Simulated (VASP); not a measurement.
Set up this calculation in VASP 6.6.1, as the native input.

```yaml
Task: relaxation of cell and atoms
Functional: PBEsol
Potentials_or_basis: VASP PAW PBE potentials, release 64 (Te, Pd)
Cutoff: 600 eV
k_mesh: 8 × 8 × 5
Occupations: fermi-dirac, width 0.05 eV
Spin: no spin polarisation
Further_INCAR_settings: ALGO = Normal; EDIFF = 1e-06; IBRION = 2; EDIFFG = -0.005; NSW = 60; ISIF = 3
```

The structure of Te2Pd (Merenskyite) lies in POSCAR:

```
Te2Pd
1.0
    4.0365000000      0.0000000000      0.0000000000
   -2.0182500000      3.4957115424      0.0000000000
    0.0000000000      0.0000000000      5.1262000000
Te Pd
2 1
Direct
    0.6666666667      0.3333333333      0.7500000000
    0.3333333333      0.6666666667      0.2500000000
    0.0000000000      0.0000000000      0.0000000000
```

These files were run (other wordings do the same):

INCAR

```
SYSTEM = Te2Pd
ALGO     = Normal         ! electronic algorithm
EDIFF    = 1E-6           ! SCF threshold, eV
EDIFFG   = -0.005         ! ionic threshold
ENCUT    = 600            ! plane-wave cutoff, eV
GGA      = PS             ! functional
IBRION   = 2              ! ionic algorithm
ISIF     = 3              ! what is computed and relaxed
ISMEAR   = -1             ! smearing method
LASPH    = .True.         ! aspherical terms in the spheres
LCHARG   = .False.        ! write CHGCAR
LREAL    = .False.        ! projectors in reciprocal space
LWAVE    = .False.        ! write WAVECAR
NELM     = 100            ! most SCF steps
NSW      = 60             ! ionic steps
PREC     = Accurate       ! precision mode
SIGMA    = 0.05           ! smearing width, eV
```

KPOINTS

```
k-points
0
Gamma
  8 8 5
  0 0 0
```

Potentials or basis: VASP PAW PBE potentials, release 64 (Te, Pd).

The run is started by

```sh
$ cat potpaw_PBE.64/Te/POTCAR potpaw_PBE.64/Pd/POTCAR > POTCAR
$ mpirun -np 1 vasp_std > vasp.out
```

Results of the run:

The relaxed volume is 23.90 Å³/atom and the relaxed cell is a = 4.038 Å, b = 4.038 Å, c = 5.076 Å, α = 90.00°, β = 90.00°, γ = 120.00°. The space group after relaxing (to 0.05 Å) is P-3m1 (No. 164), the energy gained by relaxing is 19.3 meV/atom and the ionic steps are 17. The pressure after relaxing is 0.0 GPa and the band gap on the k mesh is none (metal or under the smearing width).

Caveat: the PAW data sets were made with another functional, which shifts forces and pressure a little.

Wall time 3.9 min on 1 thread of AMD EPYC 9R14 (Zen 4), with other jobs on the host, peak memory 0.22 GiB.
